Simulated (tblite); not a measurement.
# MoSe2 at GFN1-xTB (tblite): moving one setting at a time

Aim: start from a run with usual settings and see what each changed setting does to the results.

Computed with tblite 0.8.0 (GFN1-xTB (tblite), atoms fixed, no spin polarisation, unless a step's input says otherwise).

## (1) The starting structure

Symmetry: R3m, No. 160, trigonal system. The conventional cell has a = 3.308 Å, b = 3.308 Å, c = 19.599 Å, α = 90.00°, β = 90.00°, γ = 120.00°. Mo (site symmetry 3m) is surrounded by 6 Se at 2.53 Å. Around Se (site symmetry 3m) lie 3 Mo at 2.53 Å.

As a file:

```
Mo Se
1.0
     1.65416    0.95503    6.53316
    -1.65416    0.95503    6.53316
     0.00000   -1.91005    6.53316
Mo Se
1 2
Direct
  0.66680 0.66680 0.66680
  0.41792 0.41792 0.41792
  0.24895 0.24895 0.24895
```

The structure type (database structure) is imposed and need not be the compound's stable one.

## (2) The reference run

Contents of run.py:

```python
import json
from ase import Atoms
from ase.build import make_supercell
from ase.units import Bohr, GPa, Hartree
from tblite.interface import Calculator

atoms = Atoms(['Mo', 'Se', 'Se'],
              cell=[[1.65415587, 0.95502734, 6.53315533], [-1.65415587, 0.95502734, 6.53315533], [0.0, -1.91005467, 6.53315533]],
              scaled_positions=[[0.666799708, 0.666799708, 0.666799708], [0.417917983, 0.417917983, 0.417917983], [0.24894931, 0.24894931, 0.24894931]],
              pbc=True)
cluster = make_supercell(atoms, [[0, 3, -3], [3, -3, 0], [-1, -1, -1]])
calc = Calculator('GFN1-xTB', cluster.numbers, cluster.positions / Bohr, lattice=cluster.cell[:] / Bohr, periodic=cluster.pbc)
calc.set('temperature', 0.02 / Hartree)
calc.set('max-iter', 150)
res = calc.singlepoint()
levels = res.get('orbital-energies') * Hartree
nv = round(res.get('orbital-occupations').sum() / 2)
cells = len(cluster) // len(atoms)
out = {'energy_per_cell': res.get('energy') * Hartree / cells, 'homo': levels[nv - 1], 'lumo': levels[nv],
       'stress': (-res.get('virial') * Hartree / cluster.get_volume() / GPa).tolist(), 'charges': res.get('charges')[:len(atoms)].tolist(), 'electrons': 2 * nv / cells}
json.dump(out, open('results.json', 'w'))
for key, value in out.items():
    print(key, value)
```

Run with:

```sh
python run.py
```

The log of the run:

```text
------------------------------------------------------------
  cycle        total energy    energy error   density error
------------------------------------------------------------
      1     -239.8469660979  -2.3946663E+02   6.3109868E-01
      2     -236.6062012725   3.2407648E+00   5.8873875E-01
      3     -239.5208531915  -2.9146519E+00   3.6397887E-01
      4     -240.8998668330  -1.3790136E+00   8.4181544E-02
      5     -240.9868903857  -8.7023553E-02   4.2627939E-03
      6     -240.9873435817  -4.5319595E-04   1.5681815E-03
      7     -240.9874380886  -9.4506938E-05   3.7050096E-04
      8     -240.9874454550  -7.3664175E-06   2.0837657E-04
      9     -240.9874481256  -2.6705708E-06   1.1900415E-04
     10     -240.9874482552  -1.2957636E-07   1.2044941E-04
     11     -240.9874484649  -2.0976188E-07   9.9816777E-06
------------------------------------------------------------

 total:                                   5.764 sec
energy_per_cell -242.87416619283601
homo -6.391436700482102
lumo -5.052379138254551
stress [[5.622525813182619, -0.00044223208743656166, -1.3130932377589692e-06], [-0.0004422320874364932, 5.622015190317135, -1.1715300809478754e-06], [-1.3130932377972125e-06, -1.1715300807825358e-06, 3.8591430655875003]]
charges [0.15693796001101512, -0.07845239547710381, -0.07848098860761404]
electrons 18.0
```

It took 6.3 s on 1 thread of Arm Neoverse V2, shared host; peak memory 0.17 GiB.

Gap 1.34 eV; pressure 5.0 GPa. The 81 atoms of the cluster fold only a few k-points onto the zone centre, so gap and energy may not be converged in the cluster's size.

## (3) Change: temperature = 0.001

Changes to run.py since step 2:

```diff
@@ -12,3 +12,3 @@
 calc = Calculator('GFN1-xTB', cluster.numbers, cluster.positions / Bohr, lattice=cluster.cell[:] / Bohr, periodic=cluster.pbc)
-calc.set('temperature', 0.02 / Hartree)
+calc.set('temperature', 0.001 / Hartree)
 calc.set('max-iter', 150)
```

Run with:

```sh
python run.py
```

The log of the run:

```text
------------------------------------------------------------
  cycle        total energy    energy error   density error
------------------------------------------------------------
      1     -239.8469660979  -2.3946663E+02   6.3109868E-01
      2     -236.6062012725   3.2407648E+00   5.8873875E-01
      3     -239.5208531915  -2.9146519E+00   3.6397887E-01
      4     -240.8998668330  -1.3790136E+00   8.4181544E-02
      5     -240.9868903857  -8.7023553E-02   4.2627939E-03
      6     -240.9873435817  -4.5319595E-04   1.5681815E-03
      7     -240.9874380886  -9.4506938E-05   3.7050096E-04
      8     -240.9874454550  -7.3664175E-06   2.0837657E-04
      9     -240.9874481256  -2.6705709E-06   1.1900415E-04
     10     -240.9874482552  -1.2957634E-07   1.2044941E-04
     11     -240.9874484649  -2.0976196E-07   9.9816777E-06
------------------------------------------------------------

 total:                                   5.816 sec
energy_per_cell -242.87416619283607
homo -6.391436700482338
lumo -5.052379138254229
stress [[5.622525813182478, -0.00044223208738498844, -1.3130932639248172e-06], [-0.00044223208738486565, 5.622015190317146, -1.1715301212322535e-06], [-1.3130932639449669e-06, -1.171530121193568e-06, 3.8591430655876713]]
charges [0.15693796001092042, -0.07845239547690788, -0.07848098860782297]
electrons 18.0
```

Run time: 6.4 s. Hardware: 1 thread of Arm Neoverse V2, shared host; peak memory 0.16 GiB.

Against the reference run the gap moves by 0.00 eV and the energy by 0.0 meV/atom.

## (4) Change: mixer-damping = 0.1

Changes to run.py since step 3:

```diff
@@ -12,4 +12,5 @@
 calc = Calculator('GFN1-xTB', cluster.numbers, cluster.positions / Bohr, lattice=cluster.cell[:] / Bohr, periodic=cluster.pbc)
-calc.set('temperature', 0.001 / Hartree)
+calc.set('temperature', 0.02 / Hartree)
 calc.set('max-iter', 150)
+calc.set('mixer-damping', 0.1)
 res = calc.singlepoint()
```

Run with:

```sh
python run.py
```

The log of the run:

```text
------------------------------------------------------------
  cycle        total energy    energy error   density error
------------------------------------------------------------
      1     -239.8469660979  -2.3946663E+02   6.3109868E-01
      2     -240.7917256436  -9.4475955E-01   5.4945183E-01
      3     -240.8745547693  -8.2829126E-02   4.1644028E-01
      4     -240.9814955231  -1.0694075E-01   4.6350357E-02
      5     -240.9873677746  -5.8722515E-03   3.2041638E-02
      6     -240.9874478582  -8.0083611E-05   9.5162126E-04
      7     -240.9874483612  -5.0294122E-07   8.5417176E-05
      8     -240.9874484667  -1.0550093E-07   6.2380739E-05
      9     -240.9874484648   1.8981439E-09   3.3753646E-05
     10     -240.9874484663  -1.5168951E-09   2.7267138E-06
------------------------------------------------------------

 total:                                   5.527 sec
energy_per_cell -242.87416619420662
homo -6.391461870181463
lumo -5.052402766080309
stress [[5.622480279125299, -0.0004422504842902902, -1.3130371348639122e-06], [-0.0004422504842899322, 5.621969635009792, -1.1717164051743847e-06], [-1.3130371348388256e-06, -1.1717164050644554e-06, 3.8592397543061656]]
charges [0.1569160909132833, -0.07843458643209522, -0.07846862530010654]
electrons 18.0
```

Wall time 6.1 s (1 thread of Arm Neoverse V2, shared host); peak memory 0.17 GiB.

Against the reference run the gap moves by 0.00 eV and the energy by 0.0 meV/atom.

## (5) Change: method = IPEA1-xTB

Changes to run.py since step 4:

```diff
@@ -11,6 +11,5 @@
 cluster = make_supercell(atoms, [[0, 3, -3], [3, -3, 0], [-1, -1, -1]])
-calc = Calculator('GFN1-xTB', cluster.numbers, cluster.positions / Bohr, lattice=cluster.cell[:] / Bohr, periodic=cluster.pbc)
+calc = Calculator('IPEA1-xTB', cluster.numbers, cluster.positions / Bohr, lattice=cluster.cell[:] / Bohr, periodic=cluster.pbc)
 calc.set('temperature', 0.02 / Hartree)
 calc.set('max-iter', 150)
-calc.set('mixer-damping', 0.1)
 res = calc.singlepoint()
```

Run with:

```sh
python run.py
```

The log of the run:

```text
------------------------------------------------------------
  cycle        total energy    energy error   density error
------------------------------------------------------------
      1     -249.5865503216  -2.4924007E+02   7.9941719E-01
      2     -250.5819376419  -9.9538732E-01   5.0944489E-01
      3     -252.5387871223  -1.9568495E+00   2.7310280E-01
      4     -252.6721766729  -1.3338955E-01   8.7195329E-03
      5     -252.6724435343  -2.6686143E-04   7.1128050E-03
      6     -252.6728197767  -3.7624236E-04   1.1430794E-03
      7     -252.6728403776  -2.0600897E-05   1.3506886E-04
      8     -252.6728405482  -1.7057232E-07   1.3044586E-05
------------------------------------------------------------

 total:                                   4.829 sec
energy_per_cell -254.65104451961767
homo -12.78326244246745
lumo -10.60512218487133
stress [[8.237220109711933, 1.8277610980563846e-14, 1.5090922827244978e-13], [1.8599287971378413e-14, 8.23722014005261, -5.7195825710600906e-08], [1.5089856665626834e-13, -5.719582605675453e-08, 6.1635033600181455]]
charges [0.21896117912161217, -0.10921860794594515, -0.10974257124158908]
electrons 18.0
```

Run time: 5.4 s. Hardware: 1 thread of Arm Neoverse V2, shared host; peak memory 0.16 GiB.

Totals of another method or basis aren't compared here.

## (6) Change: mixer-damping = 1.0

Changes to run.py since step 5:

```diff
@@ -11,5 +11,6 @@
 cluster = make_supercell(atoms, [[0, 3, -3], [3, -3, 0], [-1, -1, -1]])
-calc = Calculator('IPEA1-xTB', cluster.numbers, cluster.positions / Bohr, lattice=cluster.cell[:] / Bohr, periodic=cluster.pbc)
+calc = Calculator('GFN1-xTB', cluster.numbers, cluster.positions / Bohr, lattice=cluster.cell[:] / Bohr, periodic=cluster.pbc)
 calc.set('temperature', 0.02 / Hartree)
 calc.set('max-iter', 150)
+calc.set('mixer-damping', 1.0)
 res = calc.singlepoint()
```

Run with:

```sh
python run.py
```

The log of the run:

```text
------------------------------------------------------------
  cycle        total energy    energy error   density error
------------------------------------------------------------
      1     -239.8469660979  -2.3946663E+02   6.3109868E-01
      2     -186.9591263769   5.2887840E+01   1.4119081E+00
      3     -231.2825289394  -4.4323403E+01   7.4368871E-01
      4     -240.5905617517  -9.3080328E+00   1.6020452E-01
      5     -240.6444530621  -5.3891310E-02   1.3803380E-01
      6     -240.9811136533  -3.3666059E-01   8.0275286E-03
      7     -240.9833216886  -2.2080354E-03   6.0407763E-03
      8     -240.9861816157  -2.8599270E-03   4.6629145E-03
      9     -240.9873470988  -1.1654832E-03   1.8306849E-03
     10     -240.9874335430  -8.6444189E-05   9.7146490E-04
     11     -240.9874465581  -1.3015038E-05   2.7349411E-04
     12     -240.9874483052  -1.7471419E-06   6.3728495E-05
     13     -240.9874483759  -7.0689225E-08   4.0936883E-05
     14     -240.9874484434  -6.7502327E-08   3.1071911E-05
     15     -240.9874484653  -2.1877526E-08   9.1423180E-06
------------------------------------------------------------

 total:                                   6.573 sec
energy_per_cell -242.8741661931936
homo -6.391438402217893
lumo -5.052393971260815
stress [[5.622514054553999, -0.0004422345626122054, -1.312853789853421e-06], [-0.0004422345626122274, 5.6220034289313885, -1.1715803465770511e-06], [-1.3128537899640348e-06, -1.171580346512355e-06, 3.859161834815655]]
charges [0.15690728940465148, -0.07844905552840575, -0.07847354000577823]
electrons 18.0
```

Wall time 7.1 s (1 thread of Arm Neoverse V2, shared host); peak memory 0.17 GiB.

Against the reference run the gap moves by 0.00 eV and the energy by 0.0 meV/atom.

## (7) Change: cluster = 1x1x1

Changes to run.py since step 6:

```diff
@@ -10,3 +10,3 @@
               pbc=True)
-cluster = make_supercell(atoms, [[0, 3, -3], [3, -3, 0], [-1, -1, -1]])
+cluster = make_supercell(atoms, [[0, 1, -1], [1, -1, 0], [-1, -1, -1]])
 calc = Calculator('GFN1-xTB', cluster.numbers, cluster.positions / Bohr, lattice=cluster.cell[:] / Bohr, periodic=cluster.pbc)
@@ -14,3 +14,2 @@
 calc.set('max-iter', 150)
-calc.set('mixer-damping', 1.0)
 res = calc.singlepoint()
```

Run with:

```sh
python run.py
```

The log of the run:

```text
------------------------------------------------------------
  cycle        total energy    energy error   density error
------------------------------------------------------------
      1     -24.97146153124  -2.4929202E+01   8.0177948E-01
      2     -23.49763780130   1.4738237E+00   9.3458701E-01
      3     -24.95489908713  -1.4572613E+00   5.4749040E-01
      4     -25.48408096923  -5.2918188E-01   1.5657095E-01
      5     -25.51074847586  -2.6667507E-02   9.6355573E-02
      6     -25.52366166796  -1.2913192E-02   2.5286676E-02
      7     -25.52612896411  -2.4672962E-03   3.2464696E-03
      8     -25.52621101781  -8.2053698E-05   2.2487939E-03
      9     -25.52626924008  -5.8222273E-05   7.1645030E-04
     10     -25.52627003940  -7.9931436E-07   2.4117103E-04
     11     -25.52627014223  -1.0283170E-07   2.2508010E-05
     12     -25.52627012843   1.3797965E-08   3.1635323E-05
     13     -25.52627014354  -1.5109666E-08   6.8583661E-07
------------------------------------------------------------

 total:                                   0.389 sec
energy_per_cell -231.5350635460585
homo -5.131521072308206
lumo -3.2266041496115565
stress [[68.32479756735499, -0.0010189572099737934, -2.8035494375199452e-06], [-0.0010189572099737457, 68.32362100151636, -2.565728492996841e-06], [-2.80354943734465e-06, -2.565728493587678e-06, 29.663214746785858]]
charges [-0.05091909788017995, 0.025504467528233793, 0.025418022681533953]
electrons 18.0
```

Run time: 0.94 s. Hardware: 1 thread of Arm Neoverse V2, shared host; peak memory 0.096 GiB.

Against the reference run the gap moves by +0.57 eV and the energy by +3779.7 meV/atom. One cell at the zone centre alone can't describe the crystal.

## (8) Results

| change | ends | gap (eV) | energy (meV/atom) | pressure (GPa) | time |
| --- | --- | --- | --- | --- | --- |
| none | converged | 1.34 | 0 | 5.0 | 6.3 s |
| temperature = 0.001 | converged | 0.00 | 0.0 | 0.0 | 6.4 s |
| mixer-damping = 0.1 | converged | 0.00 | 0.0 | 0.0 | 6.1 s |
| method = IPEA1-xTB | converged | +0.84 | – | +2.5 | 5.4 s |
| mixer-damping = 1.0 | converged | 0.00 | 0.0 | 0.0 | 7.1 s |
| cluster = 1x1x1 | converged | +0.57 | +3779.7 | +50.4 | 0.94 s |

The first row holds values, the others changes from it. Keys are the program's: temperature in eV (tblite) or K (CP2K), cutoffs in Ry, CUTOFP in Å. Among the numerical settings, cluster = 1x1x1 moves the energy most (+3779.7 meV/atom). The runs test settings. The reference's gap and pressure are those of this cheap level and cell, not checked here against a higher level, and such methods can miss a gap or a metal outright.
